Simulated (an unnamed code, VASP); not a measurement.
# Rb24Pt12F71 (V_F hop (2.7 A)): VASP beside the unnamed code

Wanted: the spread between two codes on one cell, functional and k mesh. The unnamed-code run is a path of several images between two structures; VASP solves one of them, and the two are compared there.

Program: the unnamed code. Level of theory: plane waves, with VASP 6.6.1 beside it; PBEsol. Results are calculated unless marked as measured.

## Step 1: The structure

The cell holds 107 atoms: 24 Rb, 12 Pt and 71 F. Cell: a = 11.896 Å, b = 11.896 Å, c = 14.428 Å, α = 90.0°, β = 90.0°, γ = 120.0°. It derives from Rb2PtF6 (Rb2PtF6 (P-3m1)). Nearest the centre at fractional (0.380, 0.380, 0.666): F53 at 0.40 Å, Pt36 at 1.67 Å, F87 at 2.31 Å, F106 at 2.52 Å, F60 at 2.72 Å, Rb6 at 2.73 Å, F81 at 2.74 Å, Rb3 at 2.98 Å. The cell carries charge +1.

## Step 2: unnamed code: path of images, PBEsol

The unnamed code runs on its default PAW (the set named soft_2) files.

With cell and atoms fixed, the geometry can't cause a difference; cores, projectors, grids and the points listed under the comparison can.

The input, input.yaml:

```yaml
crystal:
  lattice:
    - [11.89591089, -6.0e-08, 0.0]
    - [-5.94795539, 10.30216106, 0.0]
    - [0.0, 0.0, 14.42769342]
  atoms:
    - { symbol: Rb, position: [0.16862795, 0.33388277, 0.23736341] }
    - { symbol: Rb, position: [0.33096961, 0.16158768, 0.0913254] }
    - { symbol: Pt, position: [0.00018474, -0.00073816, -0.00030774] }
    - { symbol: F, position: [0.41682223, 0.07649428, 0.25399751] }
    - { symbol: F, position: [0.41692191, 0.32472571, 0.31571114] }
    - { symbol: F, position: [0.15732256, 0.0776133, 0.25515189] }
    - { symbol: F, position: [0.08071344, 0.42089819, 0.07233354] }
    - { symbol: F, position: [0.07976179, 0.15799741, 0.07299501] }
    - { symbol: F, position: [0.34244416, 0.41986108, 0.0728237] }
    - { symbol: Rb, position: [0.14336596, 0.32724118, 0.56034573] }
    - { symbol: Rb, position: [0.31497505, 0.13641394, 0.43919737] }
    - { symbol: Pt, position: [-0.00106029, -0.00025024, 0.32837988] }
    - { symbol: F, position: [0.42515549, 0.08661363, 0.59785901] }
    - { symbol: F, position: [0.16476845, 0.08682804, 0.59885447] }
    - { symbol: F, position: [0.06850184, 0.41704644, 0.40427482] }
    - { symbol: F, position: [0.07987265, 0.15876741, 0.4014615] }
    - { symbol: F, position: [0.31294966, 0.44717713, 0.40947532] }
    - { symbol: Rb, position: [0.1625345, 0.33022259, 0.9088086] }
    - { symbol: Rb, position: [0.33633115, 0.16709124, 0.76595254] }
    - { symbol: Pt, position: [0.00405889, 0.00430014, 0.67003597] }
    - { symbol: F, position: [0.42196927, 0.0793569, 0.92611332] }
    - { symbol: F, position: [0.42274482, 0.3428875, 0.92309313] }
    - { symbol: F, position: [0.15976181, 0.07998981, 0.92725021] }
    - { symbol: F, position: [0.0849041, 0.4237524, 0.74180305] }
    - { symbol: F, position: [0.07799131, 0.1613427, 0.74502586] }
    - { symbol: F, position: [0.34481029, 0.37589739, 0.66696709] }
    - { symbol: Rb, position: [0.16592507, 0.83251337, 0.23343818] }
    - { symbol: Rb, position: [0.33215581, 0.66759756, 0.09003063] }
    - { symbol: Pt, position: [0.00119147, 0.49979086, -0.00135626] }
    - { symbol: F, position: [0.46168377, 0.55543706, 0.25583367] }
    - { symbol: F, position: [0.42199419, 0.84039043, 0.25866925] }
    - { symbol: F, position: [0.15934489, 0.57825379, 0.25847593] }
    - { symbol: F, position: [0.07993092, 0.91931229, 0.07187883] }
    - { symbol: F, position: [0.08121221, 0.6594989, 0.07072877] }
    - { symbol: F, position: [0.34096861, 0.91902333, 0.071225] }
    - { symbol: Rb, position: [0.1678639, 0.8333983, 0.58249909] }
    - { symbol: Rb, position: [0.32572774, 0.68187364, 0.43334227] }
    - { symbol: Pt, position: [-0.00262726, 0.50113722, 0.32814343] }
    - { symbol: F, position: [0.43645061, 0.60684866, 0.58118807] }
    - { symbol: F, position: [0.41954771, 0.84646676, 0.5941323] }
    - { symbol: F, position: [0.16068606, 0.58250006, 0.59560645] }
    - { symbol: F, position: [0.07870833, 0.92052236, 0.40174138] }
    - { symbol: F, position: [0.07739459, 0.65909825, 0.40262554] }
    - { symbol: F, position: [0.34058694, 0.92241869, 0.40281951] }
    - { symbol: Rb, position: [0.16736075, 0.83301414, 0.90519081] }
    - { symbol: Rb, position: [0.33637879, 0.66711914, 0.75970821] }
    - { symbol: Pt, position: [0.00273044, 0.50147297, 0.66990331] }
    - { symbol: F, position: [0.42189787, 0.57795509, 0.92405412] }
    - { symbol: F, position: [0.42209649, 0.84017202, 0.92588962] }
    - { symbol: F, position: [0.16053095, 0.57850792, 0.92601734] }
    - { symbol: F, position: [0.08324724, 0.92510765, 0.74359513] }
    - { symbol: F, position: [0.0819457, 0.66066255, 0.7423376] }
    - { symbol: F, position: [0.34361143, 0.92331369, 0.74238334] }
    - { symbol: Rb, position: [0.66511259, 0.33177324, 0.23213102] }
    - { symbol: Rb, position: [0.83392407, 0.16620618, 0.09319135] }
    - { symbol: Pt, position: [0.50069803, -0.00093656, -0.00090717] }
    - { symbol: F, position: [0.91961744, 0.07955383, 0.25582918] }
    - { symbol: F, position: [0.91817071, 0.34256002, 0.25483492] }
    - { symbol: F, position: [0.65769094, 0.08060929, 0.25577325] }
    - { symbol: F, position: [0.57850807, 0.42086729, 0.07479167] }
    - { symbol: F, position: [0.57944333, 0.15821518, 0.07189601] }
    - { symbol: F, position: [0.84161808, 0.42094575, 0.07103543] }
    - { symbol: Rb, position: [0.68685216, 0.32143279, 0.55877202] }
    - { symbol: Rb, position: [0.8335557, 0.16623846, 0.41562128] }
    - { symbol: Pt, position: [0.49906938, 0.00182894, 0.32880995] }
    - { symbol: F, position: [0.92402091, 0.08201302, 0.59536839] }
    - { symbol: F, position: [0.92302611, 0.3423747, 0.59669092] }
    - { symbol: F, position: [0.66084392, 0.08218504, 0.59551017] }
    - { symbol: F, position: [0.50294737, 0.42428229, 0.49843519] }
    - { symbol: F, position: [0.57628623, 0.16268616, 0.40008724] }
    - { symbol: F, position: [0.83648216, 0.4232357, 0.39907387] }
[... 3 lines left out ...]
    - { symbol: Pt, position: [0.50227593, 0.00310415, 0.66938442] }
    - { symbol: F, position: [0.92019745, 0.07889273, 0.92743787] }
    - { symbol: F, position: [0.92139435, 0.33995224, 0.92659564] }
    - { symbol: F, position: [0.66044032, 0.07878478, 0.92694132] }
    - { symbol: F, position: [0.58718096, 0.41000244, 0.68185941] }
    - { symbol: F, position: [0.58454972, 0.16022653, 0.74398842] }
    - { symbol: F, position: [0.84449022, 0.4207851, 0.74326392] }
    - { symbol: Rb, position: [0.66536238, 0.83183485, 0.23831415] }
    - { symbol: Rb, position: [0.83867747, 0.66838283, 0.0896922] }
    - { symbol: Pt, position: [0.50066873, 0.49948268, -0.00109061] }
    - { symbol: F, position: [0.92362236, 0.58409926, 0.25286432] }
    - { symbol: F, position: [0.91704163, 0.83981745, 0.25656679] }
    - { symbol: F, position: [0.65792022, 0.53593122, 0.32859433] }
    - { symbol: F, position: [0.57923198, 0.918873, 0.07240174] }
    - { symbol: F, position: [0.57943894, 0.65674551, 0.07369638] }
    - { symbol: F, position: [0.84088061, 0.91866591, 0.07233331] }
    - { symbol: Rb, position: [0.67531077, 0.85707772, 0.56450159] }
    - { symbol: Rb, position: [0.85827181, 0.68504196, 0.43777886] }
    - { symbol: Pt, position: [0.48747567, 0.49522978, 0.37149475] }
    - { symbol: F, position: [0.92154597, 0.57918376, 0.59674896] }
    - { symbol: F, position: [0.93293396, 0.84885846, 0.59421258] }
    - { symbol: F, position: [0.6894042, 0.63710874, 0.58925325] }
    - { symbol: F, position: [0.58180081, 0.92815174, 0.40426395] }
    - { symbol: F, position: [0.56456086, 0.67215099, 0.41622993] }
    - { symbol: F, position: [0.84084735, 0.92249395, 0.40253649] }
    - { symbol: Rb, position: [0.66937734, 0.83608252, 0.90816397] }
    - { symbol: Rb, position: [0.83262769, 0.66580974, 0.76081444] }
    - { symbol: Pt, position: [0.51507682, 0.50834285, 0.62578977] }
    - { symbol: F, position: [0.92169379, 0.57889619, 0.92518599] }
    - { symbol: F, position: [0.92058115, 0.84063894, 0.92615408] }
    - { symbol: F, position: [0.65890615, 0.57817616, 0.9249994] }
    - { symbol: F, position: [0.57931078, 0.91890739, 0.73979796] }
    - { symbol: F, position: [0.53769284, 0.59225974, 0.74198621] }
    - { symbol: F, position: [0.84222636, 0.9197943, 0.73990909] }
total_charge: 1
basis:
  ecutwfc: 420
  xc_grid: 2
hamiltonian:
  xc: pbesol
kpoints:
  mp_grid: { grid: [1, 1, 1], shift: [0.25, 0.25, 0.25] }
scf:
  occupations: { method: fermi_dirac, width: 0.01 }
  max_iter: 100
output:
  forces: true
neb:
  images: 3
  f_tol: 0.04
  climbing: true
  initial_path: idpp
  max_iterations: 45
  order_check: false
  final_atoms:
    - { symbol: Rb, position: [0.16400163, 0.33222045, 0.23826486] }
    - { symbol: Rb, position: [0.33408486, 0.16843992, 0.09740078] }
    - { symbol: Pt, position: [0.00402318, 0.00427876, 0.00071274] }
    - { symbol: F, position: [0.42333547, 0.08094654, 0.25848521] }
    - { symbol: F, position: [0.42324026, 0.34391931, 0.2548968] }
    - { symbol: F, position: [0.16055458, 0.08044119, 0.25765288] }
[... 3 atom lines left out ...]
    - { symbol: Rb, position: [0.16964758, 0.33265363, 0.56364699] }
[... 1 atom line left out ...]
    - { symbol: Pt, position: [0.00142165, 5.202e-05, 0.3304961] }
[... 2 atom lines left out ...]
    - { symbol: F, position: [0.08231557, 0.42199855, 0.4025043] }
[... 1 atom line left out ...]
    - { symbol: F, position: [0.34529463, 0.42183967, 0.40640341] }
[... 3 atom lines left out ...]
    - { symbol: F, position: [0.42544242, 0.0881184, 0.93033119] }
[... 2 atom lines left out ...]
    - { symbol: F, position: [0.08947986, 0.42404623, 0.73077967] }
[... 2 atom lines left out ...]
    - { symbol: Rb, position: [0.16861358, 0.83403296, 0.23653756] }
[... 2 atom lines left out ...]
    - { symbol: F, position: [0.42233563, 0.57907148, 0.25660386] }
[... 2 atom lines left out ...]
    - { symbol: F, position: [0.08278075, 0.92457699, 0.0739204] }
    - { symbol: F, position: [0.08183671, 0.66166722, 0.07374052] }
    - { symbol: F, position: [0.34481151, 0.92597637, 0.07481243] }
    - { symbol: Rb, position: [0.16950038, 0.83328905, 0.56484136] }
[... 1 atom line left out ...]
    - { symbol: Pt, position: [0.00161959, 0.5007809, 0.32998248] }
[... 4 atom lines left out ...]
    - { symbol: F, position: [0.08130565, 0.6604972, 0.40209055] }
    - { symbol: F, position: [0.34228939, 0.92020032, 0.40306593] }
    - { symbol: Rb, position: [0.16855243, 0.8342589, 0.91406209] }
    - { symbol: Rb, position: [0.3296439, 0.68579583, 0.76915543] }
    - { symbol: Pt, position: [0.00670469, 0.50197995, 0.65960042] }
    - { symbol: F, position: [0.44958119, 0.63629436, 0.92026521] }
    - { symbol: F, position: [0.41923105, 0.84993485, 0.92554752] }
    - { symbol: F, position: [0.16105963, 0.58040742, 0.9282737] }
    - { symbol: F, position: [0.08460533, 0.92326961, 0.73436284] }
    - { symbol: F, position: [0.08453972, 0.6599052, 0.73411215] }
    - { symbol: F, position: [0.34470189, 0.92123243, 0.73297448] }
[... 6 atom lines left out ...]
    - { symbol: F, position: [0.53737213, 0.37908391, 0.00052069] }
    - { symbol: F, position: [0.58641103, 0.162227, 0.07656003] }
    - { symbol: F, position: [0.8419959, 0.42452471, 0.07302703] }
[... 3 atom lines left out ...]
    - { symbol: F, position: [0.92586227, 0.08140257, 0.58710077] }
[... 2 atom lines left out ...]
    - { symbol: F, position: [0.58047964, 0.42102088, 0.40469501] }
[... 1 atom line left out ...]
    - { symbol: F, position: [0.84304917, 0.42177341, 0.40353556] }
[... 6 atom lines left out ...]
    - { symbol: F, position: [0.63894826, 0.44911773, 0.74061097] }
    - { symbol: F, position: [0.58166184, 0.15958547, 0.73280899] }
[... 1 atom line left out ...]
    - { symbol: Rb, position: [0.66992013, 0.83713145, 0.23962242] }
[... 5 atom lines left out ...]
    - { symbol: F, position: [0.58049959, 0.92062989, 0.07135339] }
    - { symbol: F, position: [0.55763758, 0.59488238, 0.07374409] }
    - { symbol: F, position: [0.84271854, 0.9201713, 0.07101048] }
[... 2 atom lines left out ...]
    - { symbol: Pt, position: [0.50188103, 0.50051603, 0.33064732] }
[... 5 atom lines left out ...]
    - { symbol: F, position: [0.84255483, 0.91978092, 0.40369219] }
[... 1 atom line left out ...]
    - { symbol: Rb, position: [0.85940658, 0.68324251, 0.76500534] }
[... 3 atom lines left out ...]
    - { symbol: F, position: [0.6741768, 0.60908623, 0.9132432] }
[... 1 atom line left out ...]
    - { symbol: F, position: [0.60982409, 0.67251128, 0.74831004] }
    - { symbol: F, position: [0.8488413, 0.92857699, 0.73539753] }
```

Run with:

```sh
$ dft run input.yaml --threads 32 --pin off --max-ram 84787MiB --backend cuda --events-out ev --progress --plain --runs-dir out --max-vram 78GiB
```

Numbers of over 12 decimals in the logs are rounded to 6 here.

Output:

```text
Warning: neb: disabling space-group detection — the band's intermediate images generally break the endpoint symmetry, so the full k-mesh is solved, and no spatial operation symmetrises the density, except that a semilocal band can use its path's symmetry ahead of convergence
Engine: dft, aarch64-unknown-linux-gnu
Pseudopotentials: kind: paw
Pseudopotential: Rb, paw, valence charge 9, recommended cutoff 420 eV (normal), Rb.paw
Pseudopotential: Pt, paw, valence charge 18, recommended cutoff 420 eV (normal), Pt.paw
Pseudopotential: F, paw, valence charge 7, recommended cutoff 420 eV (normal), F.paw
Functional definition: PBEsol
  exchange = pbesol_x
  correlation = pbesol_c
parallel-image band execution: 3 concurrent image workers
NEB image 0
[...]
Crystal: 107 atoms, lattice volume = 1768.166 Å³
Basis set: ecut = 420 eV, 34549 PW (Γ), exchange–correlation on 160×160×200 points (8 copies of the dense FFT grid, shifted against one another)
Bands: 571, of which v1, the nominal top of the filled ones, is band 464 counted from 1 (463 counted from 0)
Symmetry: 1 space group operations
k-points: 1
Non-local potential: Rb, projectors of the file, l = 0: 3, l = 1: 2, l = 2: 2
Non-local potential: Pt, projectors of the file, l = 0: 3, l = 1: 2, l = 2: 2, l = 3: 1
Non-local potential: F, projectors of the file, l = 0: 2, l = 1: 2, l = 2: 1
PAW form: soft (Blöchl's): semilocal exchange-correlation on the pseudo side does not see the compensation charge
PAW frozen core: Rb, regenerated for the run's functional, and the local potential with it (the file was generated under x = pbe(κ = 0.804, μ = 0.219515), c = pbe(β = 0.066725))
PAW frozen core: Pt, regenerated for the run's functional, and the local potential with it (the file was generated under x = pbe(κ = 0.804, μ = 0.219515), c = pbe(β = 0.066725))
PAW frozen core: F, regenerated for the run's functional, and the local potential with it (the file was generated under x = pbe(κ = 0.804, μ = 0.219515), c = pbe(β = 0.066725))
PAW one-centre angular grid: Rb, 110 points (default); XC on 64 Gauss nodes
PAW one-centre angular grid: Pt, 590 points (default); XC on 64 Gauss nodes
PAW one-centre angular grid: F, 110 points (default); XC on 64 Gauss nodes
Initial density: superposition of atomic densities (neutral atoms scaled as one to the charged cell's electrons: chi_scale 0, normalization atom), corrected by the library's trained network
Initial wavefunctions: pseudopotential atomic-orbital guess
[...]
Functional: x = pbesol(κ = 0.804, μ = 0.123457), c = pbesol(β = 0.046)
SCF iter   1: F=—  HF=-282682.766027 eV  |F-HF|=—  |Δ(HF+E_count)|=         —  Δρ=1.15e-2  dr2=1.68e0  ethr=1.77e-3  ⟨swp⟩=6.0  Hψ=2211  notcnv=0  defer=47
preconditioner: auto → Resta (q_TF=auto, 2.450 Å⁻¹)  ε∞=3.6  [insulator: Δε(μ)=2.009 eV  Ē_g=15.895 eV  σ=0.010 eV  W_gap=1.00  n_scr=442 (ndim 8)  ℏωp=25.5 eV  f_vac=0.115  D(μ)=0.00/eV (n_scr^D=0)  ε∞_Penn≈3.6]
SCF iter   2: F=—  HF=-282682.414194 eV  |F-HF|=—  |Δ(HF+E_count)|=   3.52e-1  Δρ=3.71e-3  dr2=1.88e-1  ethr=1.81e-4  ⟨swp⟩=2.0  Hψ=1040  notcnv=0  defer=103
[...]
SCF iter  10: F=-282682.376739 eV  HF=-282682.376739 eV  |F-HF|=2.63e-8  |Δ(HF+E_count)|=   1.35e-7  Δρ=2.12e-6  dr2=5.39e-8  ethr=1.08e-11  ⟨swp⟩=4.0  Hψ=1454  notcnv=0
SCF 1 converged in 10 iterations: F = -282682.376739 eV  dr2 = 5.39e-8
  greatest PAW one-centre occupation: 1.000 electrons in one spin orbital (limit 2), on the Pt atom at site 46 (counted from 0), in its partial waves of l = 0
[...]
NSCF: frozen V_eff on 1 k-points
NEB image 4
[...]
preconditioner: auto → Resta (q_TF=auto, 2.450 Å⁻¹)  ε∞=3.6  [insulator: Δε(μ)=2.008 eV  Ē_g=15.895 eV  σ=0.010 eV  W_gap=1.00  n_scr=442 (ndim 8)  ℏωp=25.5 eV  f_vac=0.115  D(μ)=0.00/eV (n_scr^D=0)  ε∞_Penn≈3.6]
[...]
SCF 2 converged in 10 iterations: F = -282682.376665 eV  dr2 = 5.47e-8
  greatest PAW one-centre occupation: 1.000 electrons in one spin orbital (limit 2), on the Pt atom at site 73 (counted from 0), in its partial waves of l = 0
[...]
NSCF: frozen V_eff on 1 k-points
[...]
SCF 3 converged in 10 iterations: F = -282681.318892 eV  dr2 = 9.90e-8
[...]
SCF 5 converged in 10 iterations: F = -282681.400998 eV  dr2 = 9.12e-8
[...]
SCF 7 converged in 24 iterations: F = -282681.134291 eV  dr2 = 6.08e-8
[...]
SCF 9 converged in 11 iterations: F = -282681.832073 eV  dr2 = 2.77e-8
[...]
SCF 11 converged in 11 iterations: F = -282681.743440 eV  dr2 = 3.25e-8
[...]
SCF 13 converged in 18 iterations: F = -282681.383765 eV  dr2 = 7.29e-8
[...]
SCF 15 converged in 9 iterations: F = -282681.954679 eV  dr2 = 2.50e-8
[...]
SCF 17 converged in 9 iterations: F = -282681.719166 eV  dr2 = 1.92e-8
[...]
SCF 19 converged in 10 iterations: F = -282681.426763 eV  dr2 = 4.52e-8
[...]
SCF 21 converged in 8 iterations: F = -282681.999649 eV  dr2 = 7.63e-8
[...]
SCF 23 converged in 9 iterations: F = -282681.661135 eV  dr2 = 2.98e-8
[...]
SCF 25 converged in 8 iterations: F = -282681.437175 eV  dr2 = 7.43e-8
[...]
SCF 27 converged in 8 iterations: F = -282682.000336 eV  dr2 = 1.23e-8
[...]
SCF 29 converged in 8 iterations: F = -282681.648455 eV  dr2 = 3.46e-8
[...]
SCF 31 converged in 9 iterations: F = -282681.447307 eV  dr2 = 8.98e-8
[...]
SCF 33 converged in 9 iterations: F = -282681.961890 eV  dr2 = 9.00e-9
[...]
SCF 35 converged in 8 iterations: F = -282681.635151 eV  dr2 = 9.54e-8
[...]
- { symbol: F, position: [0.159866, 0.578508, 0.927211] }
    - { symbol: F, position: [0.083453, 0.923793, 0.737747] }
    - { symbol: F, position: [0.086069, 0.662312, 0.739442] }
    - { symbol: F, position: [0.344540, 0.923151, 0.738210] }
    - { symbol: Rb, position: [0.666001, 0.333106, 0.234053] }
    - { symbol: Rb, position: [0.832741, 0.165399, 0.094271] }
    - { symbol: Pt, position: [0.500989, -0.000891527, -0.000578596] }
    - { symbol: F, position: [0.919555, 0.078665, 0.256073] }
    - { symbol: F, position: [0.919496, 0.341866, 0.256288] }
    - { symbol: F, position: [0.657819, 0.078886, 0.256322] }
    - { symbol: F, position: [0.576893, 0.419796, 0.065975] }
    - { symbol: F, position: [0.580115, 0.158131, 0.072225] }
    - { symbol: F, position: [0.840608, 0.420143, 0.071842] }
    - { symbol: Rb, position: [0.681670, 0.329436, 0.565201] }
    - { symbol: Rb, position: [0.832021, 0.166144, 0.417320] }
    - { symbol: Pt, position: [0.499440, 0.000179453, 0.329831] }
    - { symbol: F, position: [0.924474, 0.083203, 0.591909] }
    - { symbol: F, position: [0.923766, 0.344174, 0.593417] }
    - { symbol: F, position: [0.662322, 0.085099, 0.591805] }
    - { symbol: F, position: [0.569994, 0.424720, 0.430060] }
    - { symbol: F, position: [0.578775, 0.160350, 0.401773] }
    - { symbol: F, position: [0.839090, 0.421574, 0.401930] }
    - { symbol: Rb, position: [0.670487, 0.332332, 0.903969] }
    - { symbol: Rb, position: [0.836708, 0.168258, 0.762131] }
    - { symbol: Pt, position: [0.503368, 0.0045892, 0.665036] }
    - { symbol: F, position: [0.921062, 0.078278, 0.926498] }
    - { symbol: F, position: [0.921129, 0.340436, 0.926477] }
    - { symbol: F, position: [0.659823, 0.078796, 0.926194] }
    - { symbol: F, position: [0.598082, 0.424867, 0.714282] }
    - { symbol: F, position: [0.583640, 0.161865, 0.739784] }
    - { symbol: F, position: [0.848949, 0.422403, 0.741801] }
    - { symbol: Rb, position: [0.664863, 0.829827, 0.236787] }
    - { symbol: Rb, position: [0.832077, 0.665004, 0.093405] }
    - { symbol: Pt, position: [0.498988, 0.498365, -0.00968755] }
    - { symbol: F, position: [0.920380, 0.580854, 0.256451] }
    - { symbol: F, position: [0.918942, 0.839910, 0.257420] }
[...]
- { symbol: Rb, position: [0.673753, 0.852563, 0.564910] }
    - { symbol: Rb, position: [0.838599, 0.671643, 0.426668] }
    - { symbol: Pt, position: [0.498424, 0.498839, 0.343573] }
[...]
- { symbol: F, position: [0.574743, 0.659969, 0.413741] }
    - { symbol: F, position: [0.840152, 0.921078, 0.402604] }
    - { symbol: Rb, position: [0.670204, 0.837126, 0.906172] }
    - { symbol: Rb, position: [0.847328, 0.673581, 0.765103] }
    - { symbol: Pt, position: [0.514068, 0.509527, 0.654633] }
    - { symbol: F, position: [0.921694, 0.579521, 0.926582] }
    - { symbol: F, position: [0.921283, 0.839944, 0.926690] }
    - { symbol: F, position: [0.657420, 0.577802, 0.916881] }
    - { symbol: F, position: [0.581723, 0.922596, 0.736564] }
    - { symbol: F, position: [0.582042, 0.657550, 0.734911] }
    - { symbol: F, position: [0.846020, 0.924428, 0.738010] }
```

Elapsed: 26 s, on 1 × NVIDIA GB200 (shared by up to 2 runs) with 32 threads of Arm Neoverse V2, shared host; peak memory 2.9 GiB.

(Part 1 of 2 ends here.)

[Lines on the potential files, build, host, timing and source positions are cut from VASP's logs without a mark.]

[Logs are printed without paths, hosts, clocks, repeated set-up lines and the standing remarks that a program may print on its own settings, such as how far it seeks lower states.]

[Hosts, paths, dates, database ids (printed as entryN), source tags and the programs' standing remarks are cut or masked in the printed files.]

[VASP runs that did not converge can be left out without a line of their own.]
